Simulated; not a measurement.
## Deforming CsI

```
CELL_PARAMETERS angstrom
4.56670 0.00000 0.00000
0.00000 4.56670 0.00000
0.00000 0.00000 4.56670
ATOMIC_POSITIONS crystal
Cs 0.00000 0.00000 0.00000
I 0.50000 0.50000 0.50000
```

Atom numbers follow the list: Cs1, I2.

The cell is COD entry 9008790, as deposited and not checked against the literature; nothing was relaxed.

No spin–orbit coupling, which matters for the heavy atoms here.

These are results of an electronic-structure code, DFT, LDA, all-electron LAPW, scalar-relativistic, not measurements.

Numerical set-up: a Γ-centred 7×7×7 k mesh, Fermi–Dirac smearing of 0.01 eV, basis error target 0.25 meV/atom, no spin polarisation.

The unchanged cell is at -1.41 GPa.

x, y and z are the Cartesian axes of the cell as listed; fractional coordinates follow a strain, and an engineering shear is twice the off-diagonal strain component.

With equal xy, yz and zx engineering shear strains of -2 %: energy change under 1 meV/atom; stress change (xx, yy, zz, yz, xz, xy) 0.03, 0.03, 0.03, 0.11, 0.11, 0.11 GPa, compression positive; gap on the k mesh 3.55 → 3.55 eV.

With equal xy, yz and zx engineering shear strains of -1 %: energy change under 1 meV/atom; stress change (xx, yy, zz, yz, xz, xy) 0.01, 0.01, 0.01, 0.05, 0.05, 0.05 GPa, compression positive; gap on the k mesh 3.55 → 3.55 eV.

(1) With this change (equal xy, yz and zx engineering shear strains of +1 %), what becomes of the energy and stress and gap?

With equal xy, yz and zx engineering shear strains of +2 %: energy change under 1 meV/atom; stress change (xx, yy, zz, yz, xz, xy) 0.02, 0.02, 0.02, -0.08, -0.08, -0.08 GPa, compression positive; gap on the k mesh 3.55 → 3.55 eV.

Answers

(1) Energy change under 1 meV/atom; stress change (xx, yy, zz, yz, xz, xy) 0.01, 0.01, 0.01, -0.04, -0.04, -0.04 GPa, compression positive; gap on the k mesh 3.55 → 3.55 eV.

Run times: 5 timed runs behind this (inputs of 2 atoms) took 17 to 22 s of wall time each (median 22 s), on one thread of Arm Neoverse N1 or Arm Neoverse V2. Launch command: `dft run input.yaml --threads 1 --pin off --max-ram 3072MiB --backend cpu --events-out ev --progress --plain --runs-dir out`. The hosts were shared with other jobs. The program was a development build.
